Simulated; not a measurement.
# CsCl (Pm-3m) under strain

CsCl (Pm-3m) from a database of computed structures, relaxed with r2SCAN. It is cubic, Pm-3m (No. 221); a = 4.137 Å in the conventional setting, 35.40 Å³ an atom. Cs has 8 Cl at 3.58 Å; Cl has 8 Cs at 3.58 Å.

The axes x, y and z are those of this cell:
```xyz
2
Lattice="4.1368 0.0000 0.0000 0.0000 4.1368 0.0000 0.0000 0.0000 4.1368" Properties=species:S:1:pos:R:3 pbc="T T T"
Cs    0.0000    0.0000    0.0000
Cl    2.0684    2.0684    2.0684
```

Unstrained: PBE gives a direct gap of 5.226 eV at Γ. r2SCAN gives a direct gap of 5.911 eV at Γ. The HSE06 gap is direct at Γ: 6.540 eV. Meshes: PBE 6×6×6, r2SCAN 6×6×6, HSE06 4×4×4. Strains are changes of length per length. After each strain the atoms were relaxed again with r2SCAN within the symmetry that the strain leaves, so tilts or polar shifts that break it weren't tested; points keep the names that they have in the unstrained zone. Calculated for a static, non-magnetic cell.

Changes of the least gap in eV (an overlap counts as a negative gap):
```json
{"strain": "uniaxial -5.46 % along y", "volume change (%)": "-5.5", "space group": "P4/mmm", "PBE": "-0.076", "r2SCAN": "-0.281", "HSE06": "-0.123", "energy rise, r2SCAN (meV/atom)": "14.1"}
{"strain": "epitaxial -5.1 % in the xy plane, free normal strain +3.23 %", "volume change (%)": "-7.0", "space group": "P4/mmm", "PBE": "-0.180", "r2SCAN": "-0.339", "HSE06": "-0.217", "energy rise, r2SCAN (meV/atom)": "26.8"}
```

Uniaxial -5.46 % along y, other directions held. HSE06: the gap goes from 6.540 to 6.417 eV (-0.123 eV); with r2SCAN the top three valence levels at Γ, degenerate before, become 1+2 from the top over 190 meV. Stress change with r2SCAN, compression positive: xx +0.63, yy +2.36, zz +0.63 GPa.

Epitaxial -5.1 % in the xy plane, free normal strain +3.23 %. HSE06: the gap goes from 6.540 to 6.323 eV (-0.217 eV); with r2SCAN the top three valence levels at Γ, degenerate before, become 2+1 from the top over 241 meV. Stress change with r2SCAN, compression positive: xx +2.44, yy +2.44, zz -0.04 GPa.

The runs are scalar-relativistic, without spin-orbit coupling.

The meshes of the hybrids are coarse, so their gaps aren't converged to the digits shown.

The splittings at Γ are without spin-orbit coupling, which regroups them where it is of like size or larger.

Wall times with 2 atoms in the input: PBE single point (3 runs), 0.54 to 1 s each; r2SCAN single point (3 runs), 1.2 to 2.2 s each; HSE06 single point (3 runs), 12 to 16 s each. They ran on 4 threads of Arm Neoverse V1 or Arm Neoverse V2. Launch command: `dft run input.yaml --threads 4 --pin off --max-ram 5529MiB --backend cpu --events-out ev --progress --plain --runs-dir out`. The times give a sense of scale, and aren't a controlled comparison. The hosts were shared with other jobs. The program was a development build.
